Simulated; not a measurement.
NaSbF6: single run

Run with:

```bash
dft run input.yaml --threads 1 --pin off --max-ram 2560MiB --backend cpu --events-out ev --progress --plain --runs-dir out
```

Input:

```yaml
crystal:
  lattice:
    - [0.0, 4.08357, 4.08357]
    - [4.08357, 0.0, 4.08357]
    - [4.08357, 4.08357, 0.0]
  atoms:
    - { symbol: Sb, position: [0.0, 0.0, 0.0] }
    - { symbol: F, position: [0.783, 0.217, 0.217] }
    - { symbol: F, position: [0.217, 0.783, 0.217] }
    - { symbol: F, position: [0.217, 0.783, 0.783] }
    - { symbol: F, position: [0.783, 0.217, 0.783] }
    - { symbol: F, position: [0.217, 0.217, 0.783] }
    - { symbol: F, position: [0.783, 0.783, 0.217] }
    - { symbol: Na, position: [0.5, 0.5, 0.5] }
  symmetry: { tolerance: 0.0003 }
kpoints:
  mp_grid: { grid: [4, 4, 4], shift: [0, 0, 0] }
magnetization:
  spin_polarized: false
scf:
  occupations: { method: fermi_dirac, width: 0.0646 }
  mixing: { preconditioner: kerker }
hamiltonian:
  pseudopotentials: { kind: paw }
  xc: r2scan
basis:
  ecutwfc: "450 eV"
output:
  forces: true
  stress: true
  eigenvalues: true
```

Origin of the cell: a database entry, scaled a little.

Output (shortened):

```
SCF iter   1: F=—  HF=-12849.011764 eV  Δρ=9.44e-3  dr2=8.77e-2  dr2_τ=4.02e-1  defer=4
SCF iter   2: F=—  HF=-12849.151249 eV  Δρ=4.74e-3  dr2=2.01e-2  dr2_τ=1.88e-3  defer=20
SCF iter   3: F=—  HF=-12849.150520 eV  Δρ=1.39e-3  dr2=1.93e-3  dr2_τ=1.72e-4  defer=12
SCF iter   4: F=—  HF=-12849.150482 eV  Δρ=2.25e-4  dr2=9.48e-5  dr2_τ=6.60e-6  defer=12
SCF iter   5: F=—  HF=-12849.150564 eV  Δρ=7.12e-5  dr2=1.55e-5  dr2_τ=4.70e-7  defer=12
SCF iter   6: F=—  HF=-12849.150594 eV  Δρ=3.71e-5  dr2=5.87e-6  dr2_τ=1.02e-7  defer=12
SCF iter   7: F=—  HF=-12849.150612 eV  Δρ=1.45e-5  dr2=7.44e-7  dr2_τ=1.86e-8  defer=12
SCF iter   8: F=-12849.150614 eV  HF=-12849.150614 eV  Δρ=5.87e-6  dr2=5.92e-8  dr2_τ=1.84e-9
SCF 1 converged in 8 iterations: F = -12849.150614 eV  dr2 = 5.92e-8
SCF converged after 8 iterations
Free energy (F): -12849.150614 eV
Harris-Foulkes:  -12849.150614 eV  (|F-HF|=9.65e-9)
Internal energy: -12849.150614 eV  (E = F + TS)
E sigma→0 (E₀):  -12849.150614 eV
Fermi energy:    1.954950 eV
--- Per-component energies (eV) ---
  E_band       = -938.504297
  E_kinetic    = 1596.187629
  E_local      = -8987.277748  (includes V_loc(G=0)·N_el)
  E_nonlocal   = 936.506337
  E_hartree    = 3659.519894
  E_xc         = -640.100252
  E_vxc        = -856.696715  (∫ρ·V_xc dr)
  E_paw        = -6109.584981  (= ΣΔE_a)
  E_vpaw       = -1010.083088  (= ΣTr[D̂ρ^β])
  E_aug_tail   = 0.011524  (compensation charges beyond the density's cutoff)
  E_vtau       = 63.828220  (kinetic-family band-sum trace: ∫τ·v_τ [+ j·A + Jᵃ·Aᵃ] dr)
  E_ewald      = -3304.704437
  E_core_change = 0.291421  (= ΣΔE_core)
  E_smearing   = -0.000000  (= −TS)
  Σ components = -12849.150614   (vs F -12849.150614, Δ=0.00e0)
--- Forces (eV/Å), atoms counted from 1 ---
  atom   1  Sb     0.000000     0.000000    -0.000000
  atom   2  F      4.749797     0.000000    -0.000000
  atom   3  F      0.000000     4.749797     0.000000
  atom   4  F     -4.749797     0.000000    -0.000000
  atom   5  F     -0.000000    -4.749797    -0.000000
  atom   6  F     -0.000000     0.000000     4.749797
  atom   7  F     -0.000000     0.000000    -4.749797
  atom   8  Na     0.000000     0.000000     0.000000
  max |Σ_I F_I| component: 8.88e-16 eV/Å
--- Stress (GPa, compression-positive) ---
       18.988859      -0.000000       0.000000
        0.000000      18.988859       0.000000
        0.000000       0.000000      18.988859
  P = ⅓ Tr σ = 18.9889 GPa (189.889 kbar)
```

Caveats: no spin-orbit coupling, though heavy elements are present; the cutoff lies below the datasets' advice.

The run took 7 s on 1 thread of Arm Neoverse V2, on a shared host, peak memory 0.63 GiB, from the program's own first density.
